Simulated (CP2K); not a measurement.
## SnAs: energy against volume and a worked fit

It takes space group Fm-3m (No. 225, cubic). The conventional cell has a = 5.681 Å, b = 5.681 Å, c = 5.681 Å, α = 90.00°, β = 90.00°, γ = 90.00°. Sn (site symmetry m-3m) is surrounded by 6 As at 2.84 Å. Around As (site symmetry m-3m) lie 6 Sn at 2.84 Å.

The cell was scaled at fixed shape and fractions and run with CP2K, POTENTIAL_UZH Sn GTH-SCAN-q4, As GTH-SCAN-q5; TZVP-MOLOPT-SCAN-GTH basis; r2SCAN, k mesh 8 × 8 × 8 on the cell of 2 atoms, fermi-dirac occupations of 0.0259 eV, no spin polarisation, no spin-orbit coupling. Energies are those that the program minimises, any entropy of the smearing included. For a metal such a mesh isn't converged to the digits shown.

```tsv
V (Å³/atom)	energy over the lowest row (meV/atom)
21.5433	10.96
22.0017	3.01
22.4600	0.00
22.9184	?
23.3768	6.24
23.8351	14.44
24.2935	25.73
```

Fit the third-order Birch-Murnaghan form, give V0, B0 and B′, and predict the energy left open.

With y = (V0/V)^(2/3), E = E0 + (9 V0 B0/16) [(y - 1)³ B′ + (y - 1)² (6 - 4y)]. Least squares through the rows shown give V0 = 22.5495 Å³/atom, E0 = -0.09 meV, B0 = 71.63 GPa (1 eV/Å³ = 160.218 GPa) and B′ = 5.27, with a largest miss of 0.06 meV, so B0 and B′ are loose. At V = 22.9184 the form with these constants gives 1.21 meV; the run gave 1.30 meV an atom. Measured volume: 23.43 Å³/atom (arxiv:1910.07426), so the fit lies -3.8 % from it. The runs are for a static lattice.

The r2SCAN equation of state behind this (2 atoms in its input) took 9.5 min on one thread of Arm Neoverse N1. The host was shared, so the time is rough.
